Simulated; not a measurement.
**HgPd (Potarite): convergence with n extra bands**

HgPd (Potarite):

```
Hg Pd
1.0
     3.02600    0.00000    0.00000
     0.00000    3.02600    0.00000
     0.00000    0.00000    3.70200
Hg Pd
1 1
Direct
  0.00940 0.99761 0.00729
  0.51049 0.50795 0.49088
```

The cell isn't the ideal one: atoms moved at random, drawn with an rms of 0.05 Å.

```yaml
Program: an electronic-structure code
Task: convergence study
Functional: PBEsol
Potentials_or_basis: built-in PAW
Cutoff: "420 eV (not typed: the program's choice for these potentials)"
k_mesh: 6 × 6 × 5
Occupations: fermi-dirac, width 0.05 eV
Spin: no spin polarisation
```

These are the settings of the first run; the series varies n extra bands, with any setting tied to it.

Hardware: 2 threads of Arm Neoverse V2 (shared host).

```tsv
n extra bands	energy less the tightest run, at zero smearing (meV/atom)	SCF cycles	CPU time (s)	peak memory (GiB)
1	0.00	6	6.2	0.35
2	0.00	6	5	0.35
4	0.00	6	5.2	0.35
8	0.00	6	6	0.36
16	0.00	6	7.4	0.39
32	0.00	6	10	0.43
```

Against the tightest run, the energy stays within 1 meV/atom from 1 on. The tightest run that finished is the yardstick and may itself not be fully converged.

 The run has no spin-orbit coupling, so splittings on Hg are missing.
